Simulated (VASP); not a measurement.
# SiRu (Pm-3m) in VASP: further runs, part 2 of 2

VASP 6.6.1. Earlier steps stand in the parts before.

### Step 4. Relaxation of cell and atoms, PBEsol

INCAR

```
PREC = Accurate ; ENCUT = 600
EDIFF = 1E-7 ; ISMEAR = 0
SIGMA = 0.1 ; LREAL = False
LASPH = True ; NELM = 100
ALGO = Normal ; ISIF = 3
LWAVE = False ; LCHARG = False
GGA = PS ; IBRION = 2
NSW = 90 ; EDIFFG = -0.005
```

KPOINTS

```
Automatic mesh
0
Gamma
  6 6 6
```

POSCAR

```
SiRu
1.0
    2.9161240700      0.0000000000      0.0000000000
    0.0000000000      2.9161240700      0.0000000000
    0.0000000000      0.0000000000      2.9161240700
Si Ru
1 1
Direct
    0.5000000000      0.5000000000      0.5000000000
    0.0000000000      0.0000000000      0.0000000000
```

Potentials or basis: VASP PAW PBE potentials, release 64 (Si, Ru_pv).

The run is started by

```sh
$ cat potpaw_PBE.64/Si/POTCAR potpaw_PBE.64/Ru_pv/POTCAR > POTCAR
$ mpirun -np 1 vasp_std > vasp.out
```

OUTCAR:

```text
PREC = Accurate
   ENCUT = 600
   EDIFF = 1E-7
   ISMEAR = 0
   LREAL = False
   LASPH = True
   NELM = 100
   ISIF = 3
   GGA = PS
   IBRION = 2
   NSW = 90
   EDIFFG = -0.005

 ion  position               nearest neighbor table
   1  0.500  0.500  0.500-   2 2.53   2 2.53   2 2.53   2 2.53   2 2.53   2 2.53   2 2.53   2 2.53

   2  0.000  0.000  0.000-   1 2.53   1 2.53   1 2.53   1 2.53   1 2.53   1 2.53   1 2.53   1 2.53

  LATTYP: Found a simple cubic cell.
 ALAT       =     2.9161240700

  Lattice vectors:

 A1 = (   2.9161240700,   0.0000000000,   0.0000000000)
 A2 = (   0.0000000000,   2.9161240700,   0.0000000000)
 A3 = (   0.0000000000,   0.0000000000,   2.9161240700)

Analysis of symmetry for initial positions (statically):
=====================================================================
 Subroutine PRICEL returns:
 Original cell was already a primitive cell.

 Routine SETGRP: Setting up the symmetry group for a
 simple cubic supercell.

 Subroutine GETGRP returns: Found 48 space group operations
 (whereof 48 operations were pure point group operations)
 out of a pool of 48 trial point group operations.

The static configuration has the point symmetry O_h .
[... 153 lines left out ...]
  ---------------------------------------------------
  ext. energy  EPLUGINS =         0.00000000
  ---------------------------------------------------
  free energy    TOTEN  =       -17.36020713 eV

  energy without entropy =      -17.35709329  energy(sigma->0) =      -17.35865021

------------------------ aborting loop because EDIFF is reached ----------------------------------------

  FORCE on cell =-STRESS in cart. coord.  units (eV):
  Direction    XX          YY          ZZ          XY          YZ          ZX
  --------------------------------------------------------------------------------------
  -------------------------------------------------------------------------------------
  Total       -0.1608693     -0.1608693     -0.1608693      0.0000000     -0.0000000      0.0000000
  in kB      -10.3935926    -10.3935926    -10.3935926      0.0000000     -0.0000000      0.0000000
  external PRESSURE =     -10.3935926 kB  Pullay stress =       0.0000000 kB
[... 59 lines left out ...]
--------------------------------------- Ionic step        3  -------------------------------------------

 number of electron      18.0000002 magnetization

 Free energy of the ion-electron system (eV)
  ---------------------------------------------------
  ext. energy  EPLUGINS =         0.00000000
  ---------------------------------------------------
  free energy    TOTEN  =       -17.36051225 eV

  energy without entropy =      -17.35744003  energy(sigma->0) =      -17.35897614

 E-fermi :  13.8766     XC(G=0): -13.3744

 val. band max:       13.8478313702   @ k =   0.5000   0.3333   0.3333
 cond. band min:      14.0377537642   @ k =   0.5000   0.5000   0.0000
 fundamental gap:      0.1899223940
 Fermi energy:        13.8766424743

 k-point     1 :       0.0000    0.0000    0.0000
  band No.  band energies     occupation
      1     -29.4637      2.00000
      2     -29.4637      2.00000
      3     -29.4637      2.00000
      4       0.1660      2.00000
      5       8.1713      2.00000
      6       8.1713      2.00000
      7      12.4684      2.00000
      8      12.4684      2.00000
      9      12.4684      2.00000
     10      16.0757      0.00000
     11      16.0757      0.00000
     12      16.0757      0.00000
     13      22.8565      0.00000
[... 331 lines left out ...]
  FREE ENERGIE OF THE ION-ELECTRON SYSTEM (eV)
  ---------------------------------------------------
  free  energy   TOTEN  =       -17.3605122491 eV

  energy  without entropy=      -17.3574400261  energy(sigma->0) =      -17.35897614

 reached required accuracy - stopping structural energy minimisation
```

CONTCAR:

```text
SiRu
   1.00000000000000
     2.9124723886426067    0.0000000000000000    0.0000000000000000
     0.0000000000000000    2.9124723886426067    0.0000000000000000
     0.0000000000000000   -0.0000000000000000    2.9124723886426067
  Si              Ru
     1     1
Direct
     0.5000000000000000    0.5000000000000000    0.5000000000000000
     0.0000000000000000    0.0000000000000000    0.0000000000000000

  0.00000000E+00  0.00000000E+00  0.00000000E+00
  0.00000000E+00  0.00000000E+00  0.00000000E+00
```

Wall time 11 s (1 thread of Intel Xeon Platinum 8488C (Sapphire Rapids), shared host); peak memory 0.14 GiB.

What came out:

```yaml
Free_energy: -17.3605 eV
Relaxed_volume: 12.35 Å³/atom
Relaxed_cell: a = 2.912 Å, b = 2.912 Å, c = 2.912 Å, α = 90.00°, β = 90.00°, γ = 90.00°
Space_group_after_relaxing_to_0.05_Å: Pm-3m (No. 221)
Energy_gained_by_relaxing: 0.2 meV/atom
Ionic_steps: 3
Pressure_after_relaxing: 0.0 GPa
Band_gap_on_the_k_mesh: none (metal or under the smearing width)
```

Step by step:
```csv
step,energy change (eV),largest force (eV/Å),pressure (GPa),volume (Å³)
1,0.0000,0.0000,-1.04,24.80
2,0.0011,0.0000,2.27,24.51
3,-0.0003,0.0000,0.01,24.71
```

Final structure:
```
Si Ru
1.0
     2.91247    0.00000    0.00000
     0.00000    2.91247    0.00000
     0.00000    0.00000    2.91247
Si Ru
1 1
Direct
  0.50000 0.50000 0.50000
  0.00000 0.00000 0.00000
```

Caveat: the PAW data sets were made with another functional, which shifts forces and pressure a little.

### Step 5. Single point, PBEsol

INCAR

```
PREC = Accurate
ENCUT = 520
EDIFF = 1E-6
ISMEAR = 0
SIGMA = 0.1
LREAL = False
LASPH = True
NELM = 100
ALGO = Normal
ISIF = 2
LWAVE = False
LCHARG = False
GGA = PS
```

KPOINTS

```
regular mesh
0
Gamma
  14 14 14
```

POSCAR is that of step 4.

The run is started by

```sh
$ cat potpaw_PBE.64/Si/POTCAR potpaw_PBE.64/Ru_pv/POTCAR > POTCAR
$ mpirun -np 1 vasp_std > vasp.out
```

It took 16 s on 1 thread of Intel Xeon Platinum 8488C (Sapphire Rapids), shared host; peak memory 0.16 GiB.

Results (log left out):

```yaml
Free_energy: -17.3489 eV
Pressure: -1.7 GPa
Band_gap_on_the_k_mesh: none (metal or under the smearing width)
```

Levels at points of the mesh, in eV from the Fermi level:
```csv
k point,band 5,band 6,band 7,band 8,band 9,band 10,band 11,band 12,band 13
"(0.00, 0.00, 0.00)",-5.24,-5.24,-0.96,-0.96,-0.96,2.56,2.56,2.56,9.36
"(0.50, 0.00, 0.00)",-8.43,-4.26,-3.41,-3.41,-0.62,1.11,5.34,8.85,8.85
"(0.50, 0.50, 0.00)",-4.65,-4.34,-4.34,-2.56,-2.56,0.61,3.27,4.36,5.90
"(0.50, 0.50, 0.50)",-7.20,-7.20,-3.26,0.72,0.72,2.69,2.69,2.69,6.41
```

Caveat: the PAW data sets were made with another functional, which shifts forces and pressure a little.

### Step 6. The runs side by side

| task | level | cell | k mesh | cutoff (eV) | gap on the mesh (eV) | pressure (GPa) | relaxed volume (Å³/atom) |
| --- | --- | --- | --- | --- | --- | --- | --- |
| relaxation of cell and atoms | PBE+D3(BJ) | relaxed | 14 × 14 × 14 | 600 | none | 0.0 | 12.28 |
| relaxation of cell and atoms | PBEsol | relaxed | 14 × 14 × 14 | 300 | none | 0.0 | 12.30 |
| relaxation of cell and atoms | PBEsol | relaxed | 6 × 6 × 6 | 600 | none | 0.0 | 12.35 |
| single point | PBEsol | as given | 14 × 14 × 14 | 520 | none | -1.7 | - |

Alike in all rows: potentials or basis VASP PAW PBE potentials, release 64 (Si, Ru_pv); no spin polarisation; smearing gaussian 0.1 eV.

Caveats: the PAW data sets were made with another functional, which shifts forces and pressure a little (some runs); pairwise dispersion overbinds metals, which lowers pressure and volume (some runs); the cutoff is under 1.25 times the usual one of these potentials, so pressure, stress and relaxed cells hold a basis-set (Pulay) error (some runs).

Absolute energies hang on the potentials; compare differences alone.
